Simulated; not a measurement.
Crystal: NaFeAs.

```
As Fe Na
1.0
     3.87677    0.00000    0.00000
     0.00000    3.87677    0.00000
     0.00000    0.00000    7.32217
As Fe Na
2 2 2
Cartesian
  0.0000 1.9384 5.7573
  1.9384 0.0000 1.5649
  1.9384 1.9384 0.0000
  0.0000 0.0000 0.0000
  1.9384 0.0000 4.7068
  0.0000 1.9384 2.6154
```

The cell is a database's computed one.

```yaml
Program: an electronic-structure code
Task: relaxation of cell and atoms
Functional: PBE
Dispersion: D4
Potentials_or_basis: built-in PAW
Cutoff: "420 eV (not typed: the program's choice for these potentials)"
k_mesh: 7 × 7 × 4
Occupations: fermi-dirac, width 0.05 eV
Spin: collinear spin, ferromagnetic start
Starting_moments: "[0.0, 0.0, 3.0, 3.0, 0.0, 0.0] μB"
```

At the start: volume 18.34 Å³/atom.

Where does the relaxation end?

It ends after 8 steps and the volume is 17.16 Å³/atom (-6.5 %); space group P4/nmm (No. 129, to 0.05 Å); moment 2.57 μB per cell.

Step by step:
```tsv
step	energy change (eV)	largest force (eV/Å)	volume (Å³)
1	0.0000	0.4925	110.05
2	-0.1069	0.3882	105.71
3	-0.1141	0.2087	99.03
4	-0.1788	0.2124	103.62
5	-0.1871	0.0530	103.24
6	-0.1879	0.0182	103.09
7	-0.1880	0.0045	102.94
8	-0.1867	0.0048	102.94
```

Final structure:
```yaml
crystal:
  lattice:
    - [3.75630, 0.00000, 0.00000]
    - [0.00000, 3.75630, 0.00000]
    - [0.00000, 0.00000, 7.29545]
  atoms:
    - { symbol: As, position: [0.00000, 0.50000, 0.79945] }
    - { symbol: As, position: [0.50000, 0.00000, 0.20055] }
    - { symbol: Fe, position: [0.50000, 0.50000, 0.00000] }
    - { symbol: Fe, position: [0.00000, 0.00000, 0.00000] }
    - { symbol: Na, position: [0.50000, 0.00000, 0.64291] }
    - { symbol: Na, position: [0.00000, 0.50000, 0.35709] }
```

Caveat: the plane-wave basis is chosen anew once the cell has moved, so the energies of steps on either side of that aren't comparable; only a ferromagnetic start was run, and an antiferromagnetic order may lie lower in energy.

Cost: the PBE+D4 cell relaxation behind this (6 atoms in its input) took 1.8 min of wall time on 2 threads of Arm Neoverse V1, with a peak memory of 0.58 GiB. Launch command: `dft run input.yaml --threads 2 --pin off --max-ram 5632MiB --backend cpu --events-out ev --progress --plain --runs-dir out`. The host was shared, and the program was a development build.
